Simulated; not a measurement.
Method: DFT PBE, scalar-relativistic, plane waves, PAW. Settings: cutoff 420 eV, Γ-centred meshes spaced at most about 0.3 Å⁻¹, and about 0.25 Å⁻¹ or finer for metals (2π included), Gaussian smearing. No spin polarisation.

All energies are static (0 K, no zero-point motion).

Question: Order these relaxed structures of ZnAs₂ by energy, lowest first, with the energy over the lowest of them.
A. Space group P4/mmm (No. 123), tetragonal, a = 3.988 Å, c = 3.833 Å. Zn is surrounded by 8 As at 2.77 Å; As has 4 Zn at 2.77 Å and 4 As at 2.82 Å.
B. Space group C2/c (No. 15), monoclinic, a = 7.375 Å, b = 7.391 Å, c = 5.535 Å, β = 131.2°. Around Zn lie 6 As at 2.70–2.84 Å; As has 1 As at 2.49 Å, 1 As at 2.66 Å, 3 Zn at 2.70–2.84 Å and 1 As at 2.85 Å.
C. Space group P2_1/c (No. 14), monoclinic, a = 9.388 Å, b = 7.785 Å, c = 8.130 Å, β = 102.5°. Zn on its first site has 4 As at 2.44–2.51 Å; around Zn on its second site lie 4 As at 2.49–2.54 Å; As on its first site has 2 As at 2.48–2.49 Å and 2 Zn at 2.49–2.52 Å; around As on its second site lie 2 As at 2.45–2.49 Å and 2 Zn at 2.51–2.54 Å; 2 more sites not described.
D. Space group Fd-3m (No. 227), cubic, a = 7.883 Å. Zn is surrounded by 12 As at 3.27 Å and 4 Zn at 3.41 Å; around As lie 6 As at 2.79 Å and 6 Zn at 3.27 Å.
E. Space group R-3m (No. 166), trigonal, a = 3.652 Å, c = 15.470 Å. Around Zn lie 6 As at 2.75 Å and 2 As at 3.39 Å; around As lie 3 As at 2.66 Å and 3 Zn at 2.75 Å.

Answer: C (0 meV/atom), B (250 meV/atom), E (337 meV/atom), A (356 meV/atom), D (597 meV/atom). Forms: C P2_1/c; B C2/c; E cadmium chloride type, R-3m; A P4/mmm; D cubic Laves (C15) type, Fd-3m. Counting As atoms around Zn (those within 1.25 times the shortest such distance or 1.15 times the sum of covalent radii; a plus sign parts nearer from farther groups; the shortest distance is added where it exceeds 1.18 times the sum of covalent radii): C has Zn 4; B has Zn 6; E has Zn 6+2; A has Zn 8; D has Zn 12 from 3.3 Å. C holds As–As chains (shortest 2.45 Å); B holds As–As pairs (shortest 2.49 Å) (bonds between like non-metal atoms; other contacts aren't counted). Origin: A, D and E, invented; B, invented, then shaken at random and relaxed again; C, reached from a Materials Project cell.

The k mesh leaves some 4 meV/atom of noise in the energy of each metallic cell. Cells relaxed within their symmetry can be saddle points. Some candidate types were left out of the draw beforehand, so a known form may be missing.
